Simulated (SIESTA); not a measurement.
Write the native input for SIESTA 5.4.2 that does the following.

```yaml
Task: band structure
Functional: vdW-DF-cx
Potentials_or_basis: PseudoDojo 0.4 standard (PBE files)
Basis: DZP (energy shift 0.003 Ry)
Grid_cutoff: 500 Ry
Energy_shift: 0.003 Ry
k_mesh: 8 × 8 × 8
Occupations: fermi-dirac, width 0.05 eV
Spin: no spin polarisation
```

Si:

```xyz
2
Lattice="0.0000 2.7219 2.7219 2.7219 0.0000 2.7219 2.7219 2.7219 0.0000" Properties=species:S:1:pos:R:3 pbc="T T T"
Si    2.7219    2.7219    2.7219
Si    4.0828    4.0828    4.0828
```

These files were run (other wordings do the same):

Si.fdf

```
SystemName                      Si
SystemLabel                     Si
NumberOfSpecies                 1
NumberOfAtoms                   2
%block ChemicalSpeciesLabel
  1  14 Si
%endblock ChemicalSpeciesLabel

LatticeConstant                 1.0 Ang
%block LatticeVectors
     0.0000000000     2.7218511865     2.7218511865
     2.7218511865     0.0000000000     2.7218511865
     2.7218511865     2.7218511865     0.0000000000
%endblock LatticeVectors
AtomicCoordinatesFormat         Fractional
%block AtomicCoordinatesAndAtomicSpecies
     0.5000000000     0.5000000000     0.5000000000  1  Si
     0.7500000000     0.7500000000     0.7500000000  1  Si
%endblock AtomicCoordinatesAndAtomicSpecies

%block kgrid.MonkhorstPack
    8   0   0  0.0
    0   8   0  0.0
    0   0   8  0.0
%endblock kgrid.MonkhorstPack
XC.Functional                   VDW
XC.Authors                      BH
PAO.BasisSize                   DZP
PAO.EnergyShift                 0.003 Ry
Mesh.Cutoff                     500 Ry
OccupationFunction              FD
ElectronicTemperature           0.05 eV
MaxSCFIterations                120
SCF.MustConverge                false
SCF.Mixer.Method                Pulay
SCF.Mixer.Weight                0.25
SCF.Mixer.History               8
SCF.DM.Tolerance                5.0e-05
SCF.H.Tolerance                 1.0e-03 eV
WriteForces                     true
Charge.Mulliken                 end
BandLinesScale                  ReciprocalLatticeVectors
%block BandLines
    1    0.000000   0.000000   0.000000  \Gamma
   12    0.500000   0.000000   0.500000  X
    6    0.500000   0.250000   0.750000  W
    4    0.375000   0.375000   0.750000  K
   13    0.000000   0.000000   0.000000  \Gamma
   11    0.500000   0.500000   0.500000  L
    8    0.625000   0.250000   0.625000  U
    4    0.500000   0.250000   0.750000  W
    9    0.500000   0.500000   0.500000  L
    8    0.375000   0.375000   0.750000  K
    1    0.625000   0.250000   0.625000  U
    4    0.500000   0.000000   0.500000  X
%endblock BandLines
```

Potentials or basis: PseudoDojo 0.4 standard (PBE files), DZP (energy shift 0.003 Ry).

The run is started by

```bash
$ siesta Si.fdf > Si.out 2>&1
```

Results of the run:

```yaml
Pressure: 1.8 GPa
Band_gap_on_the_k_mesh: 0.58 eV, indirect (least direct gap 2.55 eV)
Band_gap_along_the_path: 0.54 eV, indirect (least direct gap 2.55 eV)
```

Caveat: the potentials were made for another functional, which shifts forces and pressure; the basis of atomic orbitals isn't converged, which shifts pressures, moduli and gaps.

Run time: 55 s on 1 thread of AMD EPYC 7R43 64-Core Processor (Zen 3) (shared host), peak memory 0.33 GiB.
